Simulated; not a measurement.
# SiO2: do the settings matter for the field gradients?

Cell: a COD entry (perhaps calculated rather than measured) whose atoms were relaxed with PBE, the cell held.

Space group I2_12_12_1 (No. 24); a = 4.1154, b = 4.4201, c = 15.5724 Å.

```csv
site,Wyckoff,site symmetry,x,y,z
Si1,4c,..2,0.0000,0.2500,0.3108
Si3,4c,..2,0.5000,0.7500,0.0627
O5,8d,1,0.7397,0.5659,0.1282
O9,4a,2..,0.8224,0.0000,0.2500
O11,4b,.2.,0.7500,0.0563,0.5000
```

One atom of each set is listed; the run and its k-mesh use a cell of 12 atoms with edges of 8.35, 8.35, 8.35 Å.

Reference run. Method: Kohn–Sham DFT, PBE, plane waves and PAW, scalar-relativistic, 420 eV cutoff, Γ-centred 6×6×6 k-points, Fermi–Dirac smearing 0.02 eV.

Problem. The input is changed as follows: `hamiltonian.xc`: pbe → revpbe. What happens to V_zz (10²¹ V/m²) and η?

Solution. 

```tsv
site	V_zz reference	η reference	V_zz changed	η changed
Si1	1.29	0.50	1.29	0.50
Si3	4.67	0.05	4.68	0.05
O5	8.75	0.69	8.80	0.70
O9	8.74	0.54	8.81	0.54
O11	9.27	0.83	9.31	0.83
```

The largest change of V_zz is on O9, from 8.74 to 8.81. In per cent, |V_zz| changes by 0 on Si, 0 to +1 on O (all sites that start above 0.5).

On the reference run: At this cell the principal stresses reach 5 GPa in size with PBE, which can matter for small gradients.

Run times: of two timed runs behind this (inputs of 12 atoms), the shorter took 17 s of wall time and the longer 36 s, on 4 threads of Arm Neoverse N1. Launch command: `dft run input.yaml --threads 4 --pin off --max-ram 8192MiB --backend cpu --events-out ev --progress --plain --runs-dir out`. The hosts were shared, and the program was a development build.
